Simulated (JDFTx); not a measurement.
SrAl4 (Strontium Aluminide):

```xyz
5
Lattice="-2.2212 2.2212 5.5418 2.2212 -2.2212 5.5418 2.2212 2.2212 -5.5418" Properties=species:S:1:pos:R:3 pbc="T T T"
Sr    0.0000    0.0000    0.0000
Al    0.0000    0.0000    6.6976
Al    0.0000    0.0000    4.3860
Al    2.2212    0.0000    2.7709
Al    0.0000    2.2212    2.7709
```

* Program: JDFTx 1.7.0 (patched build)
* Task: relaxation of cell and atoms
* Functional: RPBE
* Potentials or basis: PseudoDojo-SR-PBE-0.5-standard
* Cutoff: 925 eV
* Density cutoff: 7401 eV
* k mesh: 6 × 6 × 6
* Occupations: fermi-dirac, width 0.05 eV
* Spin: no spin polarisation

At the start: pressure 2.3 GPa; volume 21.87 Å³/atom.

Q: Where does the relaxation end?

A: Over 10 steps the energy falls by 73.0 meV/atom and the volume is 22.63 Å³/atom (+3.4 %); space group I4/mmm (No. 139, to 0.05 Å).

The path:
```
step  energy change (eV)  largest force (eV/Å)  pressure (GPa)  volume (Å³)
   1              0.0000                2.6991            2.27       109.37
   2             -0.1369                1.9873            1.88       109.60
   3             -0.2987                0.9058            1.32       110.25
   4             -0.3546                0.2386            0.89       111.19
   5             -0.3628                0.0516            0.54       111.99
   6             -0.3647                0.0181            0.26       112.58
   7             -0.3652                0.0100            0.05       113.03
   8             -0.3652                0.0030            0.01       113.11
   9             -0.3652                0.0008            0.00       113.12
  10             -0.3652                0.0001            0.00       113.13
```

Final structure:
```cif
data_structure
_symmetry_space_group_name_H-M 'P 1'
_symmetry_Int_Tables_number 1
_cell_length_a 6.4788
_cell_length_b 6.4788
_cell_length_c 6.4788
_cell_angle_alpha 139.611
_cell_angle_beta 139.611
_cell_angle_gamma 58.444
_cell_volume 113.13
loop_
_atom_site_label
_atom_site_type_symbol
_atom_site_fract_x
_atom_site_fract_y
_atom_site_fract_z
_atom_site_occupancy
Sr1 Sr 0.00000 0.00000 0.00000 1
Al1 Al 0.61704 0.61704 0.00000 1
Al2 Al 0.38295 0.38295 0.00000 1
Al3 Al 0.25000 0.75000 0.50000 1
Al4 Al 0.75000 0.25000 0.50000 1
```

Caveat: the k mesh is coarse; the potentials were made for another functional, which shifts forces and pressure.

Timing: the RPBE cell relaxation behind this (5 atoms in its input) took 16 min of wall time on one thread of Intel Xeon 6975P-C (Granite Rapids). Command: `jdftx -c 1 -i SrAl4.in -o SrAl4.out`. The host was shared with other jobs, which can slow a run.
